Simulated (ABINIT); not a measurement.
Input of an ABINIT 10.8.3 (patched build) run:

File run.abi:

```
# Datasets: ground state, then fixed potential
ndtset 2

# Pseudopotentials
pp_dirpath "./"
pseudos "La.GGA_PBE-JTH.xml, Sb.GGA_PBE-JTH.xml"

# Structure
acell 8.6721856409 8.6721856409 8.6721856409
rprim
     0.0000000000     0.7071067812     0.7071067812
     0.7071067812     0.0000000000     0.7071067812
     0.7071067812     0.7071067812     0.0000000000
ntypat 2
znucl 57 51
natom 2
typat 1 2
xcart
     0.0000000000     0.0000000000     0.0000000000
     3.2450000000     3.2450000000     3.2450000000 Angstrom

# Plane-wave basis
ecut 25.0
pawecutdg 47.0

# Exchange and correlation
ixc -120135

# Bands and occupations
occopt 3
tsmear 0.05 eV

# SCF cycle
nstep 100

# Output
iomode 3
prtwf 0
prteig 0
prtebands 0
prtden1 1

# Dataset 1
kptopt1 1
ngkpt1 7 7 7
nshiftk1 1
shiftk1 0.0 0.0 0.0
nband1 20
tolvrs1 1.0e-9

# Dataset 2: bands along G-X-W-K-G-L-U-W-L-K
iscf2 -2
getden2 1
nband2 24
nbdbuf2 2
tolwfr2 1.0e-12
kptopt2 -9
ndivsm2 5
prteig2 1
prtvol2 -3
kptbounds2
     0.0000000000     0.0000000000     0.0000000000
     0.5000000000     0.0000000000     0.5000000000
     0.5000000000     0.2500000000     0.7500000000
     0.3750000000     0.3750000000     0.7500000000
     0.0000000000     0.0000000000     0.0000000000
     0.5000000000     0.5000000000     0.5000000000
     0.6250000000     0.2500000000     0.6250000000
     0.5000000000     0.2500000000     0.7500000000
     0.5000000000     0.5000000000     0.5000000000
     0.3750000000     0.3750000000     0.7500000000
```

Potentials or basis: JTH PAW PBE v2.0.

The run is started by

```sh
$ abinit run.abi > log 2>&1
```

(1) Estimate the band gap on the k mesh.

(2) What does it give for the pressure?

Results:

(1) none (metal or under the smearing width).

(2) -0.7 GPa.

Caveat: the PAW data sets were made with another functional, which shifts forces and pressure a little; spin-orbit coupling is left out, which moves the levels of the heavy elements.

Cost: the AM05 band structure behind this (2 atoms in its input) took 3.6 min of wall time on one thread of Arm Neoverse V2. The host was shared, so the time is rough.
